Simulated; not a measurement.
# SnSeS (P3m1): further runs

Aim: see how the results for SnSeS move with the level of theory and the settings. Levels: r2SCAN, LDA. Tasks: band structure, single point, equation of state.

All numbers are computed with an electronic-structure code; they aren't measurements. Logs are shortened: lines on timing, memory, paths and dates and some standing lists are left out, and cuts for length are marked.

**1. The crystal as given**

The structure is trigonal, space group P3m1 (No. 156). The conventional cell has a = 3.760 Å, b = 3.760 Å, c = 6.364 Å, α = 90.00°, β = 90.00°, γ = 120.00°. Around Sn (site symmetry 3m) lie 3 S at 2.61 Å and 3 Se at 2.69 Å. Around Se (site symmetry 3m) lie 3 Sn at 2.69 Å. Around S (site symmetry 3m) lie 3 Sn at 2.61 Å.

The cell comes from a database or a generator and needn't be the stable form of this composition.

**2. Band structure, r2SCAN**

Input file input.yaml:

```yaml
crystal:
  lattice:
    - [3.76020271, 0.0, 0.0]
    - [-1.880101355, 3.2564310702, 0.0]
    - [0.0, 0.0, 6.36402501]
  atoms:
    - { symbol: Sn, position: [0.3333333333, 0.6666666667, 0.00764606] }
    - { symbol: Se, position: [0.0, 0.0, 0.7577104] }
    - { symbol: S, position: [0.6666666667, 0.3333333333, 0.23464454] }
hamiltonian:
  xc: r2scan
  pseudopotentials: { kind: paw }
kpoints:
  mp_grid: { grid: [8, 8, 4] }
  band_path:
    path:
      - [[0.0, 0.0, 0.0], [0.5, 0.0, 0.0], [0.3333333333, 0.3333333333, 0.0], [0.0, 0.0, 0.0], [0.0, 0.0, 0.5], [0.5, 0.0, 0.5], [0.3333333333, 0.3333333333, 0.5], [0.0, 0.0, 0.5]]
      - [[0.5, 0.0, 0.5], [0.5, 0.0, 0.0]]
      - [[0.3333333333, 0.3333333333, 0.0], [0.3333333333, 0.3333333333, 0.5]]
    npoints: 14
scf:
  occupations: { method: fermi_dirac, width: 0.05 }
  n_extra_bands: 7
output:
  forces: true
  stress: true
  eigenvalues: true
  fatbands: false
```

Potentials or basis: built-in PAW.

Run with:

```
dft run input.yaml --threads 2 --pin off --max-ram 5632MiB --backend cpu --events-out ev --progress --plain --runs-dir out
```

Standard output:

```text
Warning: RAYON_NUM_THREADS=2 ignored (pool sized by the plan → 2); use --threads N
scf.n_extra_bands = 7 over 18 filled bands (N_el = 36.0): the run solves 25 bands
Engine: dft, x86_64-unknown-linux-gnu
Pseudopotentials: kind: paw
Pseudopotential: Sn, paw, valence charge 14, recommended cutoff 500 eV (meta_gga), Sn.paw
Pseudopotential: Se, paw, valence charge 16, recommended cutoff 500 eV (meta_gga), Se.paw
Pseudopotential: S, paw, valence charge 6, recommended cutoff 500 eV (meta_gga), S.paw
Functional definition: r2SCAN
  parameter k0 = 0.174
  parameter k1 = 0.065
  parameter a1 = 4.9479
  exchange = r2scan_x(k0 = k0, k1 = k1, a1 = a1)
  correlation = r2scan_c
Crystal: 3 atoms, lattice volume = 77.926 Å³
Basis set: ecut = 500 eV, 1991 PW (Γ), exchange–correlation on 120×120×192 points (64 copies of the dense FFT grid, shifted against one another)
Bands: 25, of which v1, the nominal top of the filled ones, is band 18 counted from 1 (17 counted from 0)
Symmetry: 6 space group operations
Space group: P3m1 (ITA 156), of the structure as read, at distance tolerance 4.3e-5 Å
k-points: 35 of 256 (time reversal used)
Non-local potential: Sn, projectors of the file, l = 0: 2, l = 1: 2, l = 2: 2, l = 3: 2
Non-local potential: Se, projectors of the file, l = 0: 2, l = 1: 2, l = 2: 3, l = 3: 1
Non-local potential: S, projectors of the file, l = 0: 2, l = 1: 2, l = 2: 2
PAW form: soft (Blöchl's): semilocal exchange-correlation on the pseudo side does not see the compensation charge
PAW frozen core: Sn, regenerated for the run's functional (the file was generated under x = pbe(κ = 0.804, μ = 0.2195149727645171), c = pbe(β = 0.06672455060314922))
PAW frozen core: Se, regenerated for the run's functional (the file was generated under x = pbe(κ = 0.804, μ = 0.2195149727645171), c = pbe(β = 0.06672455060314922))
PAW frozen core: S, regenerated for the run's functional (the file was generated under x = pbe(κ = 0.804, μ = 0.2195149727645171), c = pbe(β = 0.06672455060314922))
PAW one-centre angular grid: Sn, 590 points (default); XC on 249 of its mesh's 2787 points in the sphere
PAW one-centre angular grid: Se, 590 points (default); XC on 160 Gauss nodes
PAW one-centre angular grid: S, 302 points (default); XC on 160 Gauss nodes
Initial density: superposition of atomic densities (neutral atoms: chi_scale 0, normalization atom), corrected by the library's trained network
Initial wavefunctions: pseudopotential atomic-orbital guess
Functional: x = r2scan, c = r2scan; τ floored in thin density (d = 2e-4 eV/Å³)
SCF iter   1: F=—  HF=-12423.901304 eV  |F-HF|=—  |Δ(HF+E_count)|=         —  Δρ=6.75e-3  dr2=5.66e-2  dr2_τ=1.09e-2  ethr=1.77e-3  ⟨swp⟩=6.3  Hψ=4389  notcnv=0  defer=7
preconditioner: auto → Resta (q_TF=auto, 2.399 Å⁻¹)  ε∞=2.4  [insulator: Δε(μ)=1.361 eV  Ē_g=18.258 eV  σ=0.050 eV  W_gap=1.00  n_scr=22 (ndim 8)  ℏωp=21.4 eV  f_vac=0.101  D(μ)=0.00/eV (n_scr^D=0)  ε∞_Penn≈2.4]
SCF iter   2: F=—  HF=-12423.917063 eV  |F-HF|=—  |Δ(HF+E_count)|=   1.58e-2  Δρ=3.09e-3  dr2=4.85e-3  dr2_τ=4.00e-4  ethr=1.57e-4  ⟨swp⟩=2.9  Hψ=1929  notcnv=0  defer=75
SCF iter   3: F=—  HF=-12423.917242 eV  |F-HF|=—  |Δ(HF+E_count)|=   1.80e-4  Δρ=1.43e-3  dr2=1.01e-3  dr2_τ=2.54e-5  ethr=1.35e-5  ⟨swp⟩=2.0  Hψ=1422  notcnv=0  defer=75
SCF iter   4: F=—  HF=-12423.917301 eV  |F-HF|=—  |Δ(HF+E_count)|=   5.94e-5  Δρ=2.17e-4  dr2=3.15e-5  dr2_τ=2.49e-6  ethr=2.80e-6  ⟨swp⟩=2.9  Hψ=1067  notcnv=0  defer=75
SCF iter   5: F=—  HF=-12423.917304 eV  |F-HF|=—  |Δ(HF+E_count)|=   2.33e-6  Δρ=6.56e-5  dr2=2.14e-6  dr2_τ=5.12e-8  ethr=8.74e-8  ⟨swp⟩=2.0  Hψ=1430  notcnv=0  defer=75
SCF iter   6: F=—  HF=-12423.917305 eV  |F-HF|=—  |Δ(HF+E_count)|=   1.55e-6  Δρ=1.01e-5  dr2=1.57e-7  dr2_τ=4.81e-9  ethr=5.93e-9  ⟨swp⟩=2.1  Hψ=1062  notcnv=0  defer=75
SCF iter   7: F=-12423.917305 eV  HF=-12423.917305 eV  |F-HF|=5.55e-10  |Δ(HF+E_count)|=   1.04e-8  Δρ=2.99e-6  dr2=8.05e-9  dr2_τ=8.68e-10  ethr=2.78e-10  ⟨swp⟩=10.2  Hψ=4104  notcnv=0
SCF 1 converged in 7 iterations: F = -12423.917305 eV  dr2 = 8.05e-9
NSCF: frozen V_eff on 129 k-points
SCF converged after 7 iterations
Free energy (F): -12423.917305 eV
Harris-Foulkes:  -12423.917305 eV  (|F-HF|=5.55e-10)
Internal energy: -12423.917305 eV  (E = F + TS)
E sigma→0 (E₀):  -12423.917305 eV
Entropy (-TS):   -0.000000 eV (-0.000 meV/atom)
Fermi energy:    6.820868 eV
--- Per-component energies (eV) ---
  E_band       = -551.721403
  E_kinetic    = 411.638563
  E_local      = -4403.274887  (includes V_loc(G=0)·N_el)
  E_nonlocal   = -598.083045
  E_hartree    = 2247.668083
  E_xc         = -562.348471
  E_vxc        = -301.667145  (∫ρ·V_xc dr)
  E_paw        = -6700.035223  (= ΣΔE_a)
  E_vpaw       = -171.644752  (= ΣTr[D̂ρ^β])
  E_aug_tail   = -0.000209  (compensation charges beyond the density's cutoff)
  E_vtau       = 15.975773  (kinetic-family band-sum trace: ∫τ·v_τ [+ j·A + Jᵃ·Aᵃ] dr)
  E_ewald      = -2818.342898
  E_core_change = -1.139217  (= ΣΔE_core)
  E_smearing   = -0.000000  (= −TS)
  E_closure    = -0.000000  (closes the sum)
  Σ components = -12423.917305   (vs F -12423.917305, Δ=0.00e0)
--- Forces (eV/Å), atoms counted from 1 ---
  atom   1  Sn     0.00000000    -0.00000000    -0.01046117
  atom   2  Se     0.00000000    -0.00000000     0.01722213
  atom   3  S      0.00000000     0.00000000    -0.00677248
  max |Σ_I F_I| component: 1.15e-5 eV/Å
--- Stress (GPa, compression-positive) ---
       -0.087204       0.000000       0.000000
        0.000000      -0.087204       0.000000
       -0.000000       0.000000      -0.006182
  P = ⅓ Tr σ = -0.0602 GPa (-0.602 kbar)
--- Band table (eV; the first three rows and the last of 35) ---
  k-point 0: bands = ["-41.1228", "-41.1228", "-41.1005", "-41.1005", "-41.0900", "-15.6788", "-15.6788", "-15.6354", "-15.6188", "-15.6188", "-8.0494", "-6.2966", "0.4407", "5.1828", "5.1828", "5.8308", "6.1044", "6.1044", "7.9318", "9.9821", "11.4839", "11.4839", "14.8148", "15.8214", "15.8214"]
  k-point 1: bands = ["-41.1228", "-41.1228", "-41.1005", "-41.1005", "-41.0900", "-15.6788", "-15.6788", "-15.6354", "-15.6188", "-15.6188", "-8.0026", "-6.3953", "0.7464", "5.0427", "5.1750", "5.1750", "6.1267", "6.1267", "8.5045", "10.0013", "11.4042", "11.4042", "15.0250", "15.6265", "15.6265"]
  k-point 2: bands = ["-41.1228", "-41.1228", "-41.1005", "-41.1005", "-41.0900", "-15.6788", "-15.6788", "-15.6353", "-15.6188", "-15.6188", "-7.9507", "-6.4973", "1.1200", "4.3569", "5.1675", "5.1675", "6.1489", "6.1489", "8.9066", "10.0175", "11.3274", "11.3274", "15.2288", "15.4655", "15.4655"]
  k-point 34: bands = ["-41.1225", "-41.1222", "-41.1007", "-41.1006", "-41.0895", "-15.7169", "-15.6846", "-15.6272", "-15.6090", "-15.5961", "-5.9767", "-5.7472", "-1.0779", "1.9118", "2.2903", "2.9803", "5.4730", "5.6884", "8.7919", "11.7421", "11.7759", "13.1351", "14.5459", "15.0424", "16.2539"]
```

bands.tsv:

```text
# k_distance	band_0	band_1	band_2	band_3	band_4	band_5	band_6	band_7	band_8	band_9	band_10	band_11	band_12	band_13	band_14	band_15	band_16	band_17	band_18	band_19	band_20	band_21	band_22	band_23	band_24
# fermi_ev = 6.820868
[... 147 lines left out ...]
6.717095	-47.943240	-47.943160	-47.921505	-47.921486	-47.910395	-22.523284	-22.520572	-22.438683	-22.437871	-22.417985	-12.672785	-12.618808	-7.938019	-4.781930	-4.553821	-4.213273	-1.304263	-1.145899	2.099314	4.887986	4.945764	6.449247	8.066421	8.828026	9.221336
6.752356	-47.943240	-47.943160	-47.921506	-47.921486	-47.910395	-22.523285	-22.520573	-22.438683	-22.437871	-22.417984	-12.672699	-12.618702	-7.937487	-4.785159	-4.557264	-4.215894	-1.295420	-1.136872	2.109213	4.873375	4.930574	6.442863	8.075336	8.832764	9.194597
```

Run time: 44 s. Hardware: 2 threads of Intel Xeon at 2.50GHz (Skylake/Cascade Lake), shared host; peak memory 0.58 GiB.

What came out:

```yaml
Free_energy: -12423.9173 eV
Pressure: -0.1 GPa
Largest_force: 0.017 eV/Å
Band_gap_on_the_k_mesh: 1.29 eV, indirect (least direct gap 1.75 eV)
Band_gap_along_the_path: 1.28 eV, indirect (least direct gap 1.75 eV)
```

Forces in eV/Å, atoms in the order of the input:
```
Sn   0.000  0.000 -0.010
Se   0.000  0.000  0.017
S    0.000  0.000 -0.007
```

Levels at the corners of the path, in eV from the valence-band top:
```csv
point,band 15,band 16,band 17,band 18,band 19,band 20,band 21,band 22
Γ,-0.97,-0.32,-0.04,-0.04,1.78,3.83,5.33,5.33
M,-2.65,-2.60,-0.94,-0.33,1.50,4.61,6.25,6.31
K,-3.56,-3.32,-1.33,-1.17,2.08,6.90,7.03,7.46
Γ,-0.97,-0.32,-0.04,-0.04,1.78,3.83,5.33,5.33
A,-0.98,-0.98,0.00,0.00,2.76,3.87,5.18,5.18
L,-2.52,-2.03,-0.74,-0.53,1.29,4.90,5.66,6.51
H,-3.89,-3.54,-0.62,-0.46,2.78,5.55,5.60,7.11
A,-0.98,-0.98,0.00,0.00,2.76,3.87,5.18,5.18
L,-2.52,-2.03,-0.74,-0.53,1.29,4.90,5.66,6.51
M,-2.65,-2.60,-0.94,-0.33,1.50,4.61,6.25,6.31
K,-3.56,-3.32,-1.33,-1.17,2.08,6.90,7.03,7.46
H,-3.89,-3.54,-0.62,-0.46,2.78,5.55,5.60,7.11
```

Caveat: spin-orbit coupling is left out, which moves the levels of the heavy elements; the PAW data sets come from PBE, with cores solved anew for the run's functional, which leaves a small shift of forces and pressure.

**3. Single point, LDA, 24.42 Å³/atom (volume scaled by 0.94)**

Input file input.yaml:

```yaml
crystal:
  lattice:
    - [3.6834423407, 0.0, 0.0]
    - [-1.8417211703, 3.1899546404, 0.0]
    - [0.0, 0.0, 6.2341104953]
  atoms:
    - { symbol: Sn, position: [0.3333333333, 0.6666666667, 0.00764606] }
    - { symbol: Se, position: [0.0, 0.0, 0.7577104] }
    - { symbol: S, position: [0.6666666667, 0.3333333333, 0.23464454] }
hamiltonian:
  xc: lda
  pseudopotentials: { kind: paw }
kpoints:
  mp_grid: { grid: [8, 8, 4] }
scf:
  occupations: { method: fermi_dirac, width: 0.05 }
output:
  forces: true
  stress: true
  eigenvalues: true
```

Potentials or basis: built-in PAW.

Run with:

```
dft run input.yaml --threads 2 --pin off --max-ram 5632MiB --backend cpu --events-out ev --progress --plain --runs-dir out
```

It took 8.1 s on 2 threads of Intel Xeon at 2.50GHz (Skylake/Cascade Lake), shared host; peak memory 0.41 GiB.

Results (log left out):

```yaml
Free_energy: -12133.3245 eV
Pressure: 2.1 GPa
Largest_force: 0.556 eV/Å
Band_gap_on_the_k_mesh: 0.95 eV, indirect (least direct gap 1.41 eV)
```

Caveat: spin-orbit coupling is left out, which moves the levels of the heavy elements; the PAW data sets come from PBE, with cores solved anew for the run's functional, which leaves a small shift of forces and pressure.

**4. Single point, LDA, 24.94 Å³/atom (volume scaled by 0.96)**

input.yaml, as its differences from that of step 3:

```diff
@@ -2,5 +2,5 @@
   lattice:
-    - [3.6834423407, 0.0, 0.0]
-    - [-1.8417211703, 3.1899546404, 0.0]
-    - [0.0, 0.0, 6.2341104953]
+    - [3.7093829301, 0.0, 0.0]
+    - [-1.8546914651, 3.2124198498, 0.0]
+    - [0.0, 0.0, 6.2780141284]
   atoms:
```

Run with:

```
dft run input.yaml --threads 2 --pin off --max-ram 5632MiB --backend cpu --events-out ev --progress --plain --runs-dir out
```

Run time: 8.7 s. Hardware: 2 threads of Intel Xeon at 2.50GHz (Skylake/Cascade Lake), shared host; peak memory 0.41 GiB.

Results (log left out):

```yaml
Free_energy: -12133.3371 eV
Pressure: 0.5 GPa
Largest_force: 0.324 eV/Å
Band_gap_on_the_k_mesh: 0.92 eV, indirect (least direct gap 1.37 eV)
```

Caveat: spin-orbit coupling is left out, which moves the levels of the heavy elements; the PAW data sets come from PBE, with cores solved anew for the run's functional, which leaves a small shift of forces and pressure.

**5. Single point, LDA, 25.46 Å³/atom (volume scaled by 0.98)**

input.yaml, as its differences from that of step 4:

```diff
@@ -2,5 +2,5 @@
   lattice:
-    - [3.7093829301, 0.0, 0.0]
-    - [-1.8546914651, 3.2124198498, 0.0]
-    - [0.0, 0.0, 6.2780141284]
+    - [3.7349656898, 0.0, 0.0]
+    - [-1.8674828449, 3.2345751696, 0.0]
+    - [0.0, 0.0, 6.3213121458]
   atoms:
@@ -20 +20,5 @@
   eigenvalues: true
+  write_density: true
+  write_potential: true
+  elf: true
+  volumetric_format: npy
```

Run with:

```
dft run input.yaml --threads 2 --pin off --max-ram 5632MiB --backend cpu --events-out ev --progress --plain --runs-dir out
```

It took 12 s on 2 threads of Intel Xeon at 2.50GHz (Skylake/Cascade Lake), shared host; peak memory 0.42 GiB.

The run converged. Its results:

- Free energy: -12133.3345 eV
- Pressure: -1.0 GPa
- Largest force: 0.125 eV/Å
- Band gap on the k mesh: 0.88 eV, indirect (least direct gap 1.28 eV)

Caveat: spin-orbit coupling is left out, which moves the levels of the heavy elements; the PAW data sets come from PBE, with cores solved anew for the run's functional, which leaves a small shift of forces and pressure.

**6. Single point, LDA, 25.98 Å³/atom**

input.yaml, as its differences from that of step 5:

```diff
@@ -2,5 +2,5 @@
   lattice:
-    - [3.7349656898, 0.0, 0.0]
-    - [-1.8674828449, 3.2345751696, 0.0]
-    - [0.0, 0.0, 6.3213121458]
+    - [3.76020271, 0.0, 0.0]
+    - [-1.880101355, 3.2564310702, 0.0]
+    - [0.0, 0.0, 6.36402501]
   atoms:
@@ -20,5 +20 @@
   eigenvalues: true
-  write_density: true
-  write_potential: true
-  elf: true
-  volumetric_format: npy
```

Potentials or basis: built-in PAW.

Run with:

```
dft run input.yaml --threads 2 --pin off --max-ram 5632MiB --backend cpu --events-out ev --progress --plain --runs-dir out
```

Wall time 9.1 s (2 threads of Intel Xeon at 2.50GHz (Skylake/Cascade Lake), shared host); peak memory 0.42 GiB.

The run converged. Its results:

| Item | Value |
| --- | --- |
| Free energy | -12133.3183 eV |
| Pressure | -2.3 GPa |
| Largest force | 0.083 eV/Å |
| Band gap on the k mesh | 0.85 eV, indirect (least direct gap 1.18 eV) |

Caveat: spin-orbit coupling is left out, which moves the levels of the heavy elements; the PAW data sets come from PBE, with cores solved anew for the run's functional, which leaves a small shift of forces and pressure.

**7. Single point, LDA, 26.50 Å³/atom (volume scaled by 1.02)**

input.yaml, as its differences from that of step 6:

```diff
@@ -2,5 +2,5 @@
   lattice:
-    - [3.76020271, 0.0, 0.0]
-    - [-1.880101355, 3.2564310702, 0.0]
-    - [0.0, 0.0, 6.36402501]
+    - [3.7851054404, 0.0, 0.0]
+    - [-1.8925527202, 3.2779974674, 0.0]
+    - [0.0, 0.0, 6.4061720993]
   atoms:
```

Run with:

```
dft run input.yaml --threads 2 --pin off --max-ram 5632MiB --backend cpu --events-out ev --progress --plain --runs-dir out
```

Run time: 9.3 s. Hardware: 2 threads of Intel Xeon at 2.50GHz (Skylake/Cascade Lake), shared host; peak memory 0.42 GiB.

Results (log left out):

```
Free energy            : -12133.2901 eV
Pressure               : -3.5 GPa
Largest force          : 0.262 eV/Å
Band gap on the k mesh : 0.81 eV, indirect (least direct gap 1.09 eV)
```

Caveat: spin-orbit coupling is left out, which moves the levels of the heavy elements; the PAW data sets come from PBE, with cores solved anew for the run's functional, which leaves a small shift of forces and pressure.

**8. Single point, LDA, 27.01 Å³/atom (volume scaled by 1.04)**

input.yaml, as its differences from that of step 7:

```diff
@@ -2,5 +2,5 @@
   lattice:
-    - [3.7851054404, 0.0, 0.0]
-    - [-1.8925527202, 3.2779974674, 0.0]
-    - [0.0, 0.0, 6.4061720993]
+    - [3.8096847359, 0.0, 0.0]
+    - [-1.904842368, 3.2992837617, 0.0]
+    - [0.0, 0.0, 6.447771785]
   atoms:
```

Run with:

```
dft run input.yaml --threads 2 --pin off --max-ram 5632MiB --backend cpu --events-out ev --progress --plain --runs-dir out
```

Run time: 9 s. Hardware: 2 threads of Intel Xeon at 2.50GHz (Skylake/Cascade Lake), shared host; peak memory 0.42 GiB.

It converged, with:

```yaml
Free_energy: -12133.2513 eV
Pressure: -4.5 GPa
Largest_force: 0.427 eV/Å
Band_gap_on_the_k_mesh: 0.78 eV, indirect (least direct gap 1.01 eV)
```

Caveat: spin-orbit coupling is left out, which moves the levels of the heavy elements; the PAW data sets come from PBE, with cores solved anew for the run's functional, which leaves a small shift of forces and pressure.

**9. Single point, LDA, 27.53 Å³/atom (volume scaled by 1.06)**

input.yaml, as its differences from that of step 8:

```diff
@@ -2,5 +2,5 @@
   lattice:
-    - [3.8096847359, 0.0, 0.0]
-    - [-1.904842368, 3.2992837617, 0.0]
-    - [0.0, 0.0, 6.447771785]
+    - [3.833950898, 0.0, 0.0]
+    - [-1.916975449, 3.3202988745, 0.0]
+    - [0.0, 0.0, 6.4888415024]
   atoms:
```

Potentials or basis: built-in PAW.

Run with:

```
dft run input.yaml --threads 2 --pin off --max-ram 5632MiB --backend cpu --events-out ev --progress --plain --runs-dir out
```

It took 8.3 s on 2 threads of Intel Xeon at 2.50GHz (Skylake/Cascade Lake), shared host; peak memory 0.42 GiB.

The run converged. Its results:

- Free energy: -12133.2030 eV
- Pressure: -5.4 GPa
- Largest force: 0.577 eV/Å
- Band gap on the k mesh: 0.75 eV, indirect (least direct gap 0.94 eV)

Caveat: spin-orbit coupling is left out, which moves the levels of the heavy elements; the PAW data sets come from PBE, with cores solved anew for the run's functional, which leaves a small shift of forces and pressure.

**10. Equation of state, LDA**

Potentials or basis: built-in PAW.

This step only gathers the single runs of the series.

What came out:

| Quantity | Value |
| --- | --- |
| Equilibrium volume | 25.10 Å³/atom |
| Bulk modulus at fixed shape and positions | 73 GPa |
| Pressure derivative of the bulk modulus | 4.8 |

Energy against volume, from the lowest point:
```csv
volume (Å³/atom),energy (meV/atom)
24.417,4.20
24.936,0.00
25.456,0.88
25.975,6.27
26.495,15.67
27.015,28.62
27.534,44.72
```

Caveat: the cell was scaled at fixed shape and fractional positions, which overstates the stiffness of a crystal with free parameters, most of all of layers and chains.
